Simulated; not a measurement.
Runs of the program on BiBrO. It takes space group P4/nmm (No. 129, tetragonal). The conventional cell has a = 3.916 Å, b = 3.916 Å, c = 8.077 Å, α = 90.00°, β = 90.00°, γ = 90.00°. Bi (site symmetry 4mm) has 4 O at 2.32 Å as nearest neighbours. Br (site symmetry 4mm) has 4 Bi at 3.18 Å and 4 O at 3.42 Å as nearest neighbours. Around O (site symmetry -4m2) lie 4 Bi at 2.32 Å.

```tsv
cell	target pressure (GPa)	gap on the mesh (eV)	pressure (GPa)
relaxed to 30 GPa	30	(a)	30.0
relaxed to 10 GPa	10	(b)	10.0
relaxed to 5 GPa	5	2.09	5.0
relaxed	0	2.13	0.0
relaxed to 2 GPa	2	2.04	2.0
relaxed to 20 GPa	20	2.29	20.0
```

Alike in all rows: task relaxation of cell and atoms; level PBEsol; potentials or basis built-in PAW; no spin polarisation; k mesh 7 × 7 × 4; cutoff (eV) 420; smearing fermi-dirac 0.05 eV.

**Question.** Fill in the values left out.

**Answer.** (a) 2.34; (b) 2.18.

Caveats: odd divisions of the mesh miss points on the zone boundary, where band edges often lie, so the gap on the mesh can be too wide; the plane-wave basis is chosen anew once the cell has moved, so the energies of steps on either side of that aren't comparable; spin-orbit coupling is left out, which as a rule narrows the gap of such compounds by several tenths of an eV; the PAW data sets come from PBE, with cores solved anew for the run's functional, which leaves a small shift of forces and pressure.

A k mesh can miss the band edges, and the runs leave out spin-orbit coupling on Bi, Br.

Time and hardware: 6 timed runs behind this (PBEsol cell relaxation; inputs of 6 atoms) took 32 to 58 s of wall time each (median 41 s), on 2 threads of AMD EPYC 7R43 (Zen 3). Launch command: `dft run input.yaml --threads 2 --pin off --max-ram 5632MiB --backend cpu --events-out ev --progress --plain --runs-dir out`. The hosts were shared with other jobs. The program was a development build.
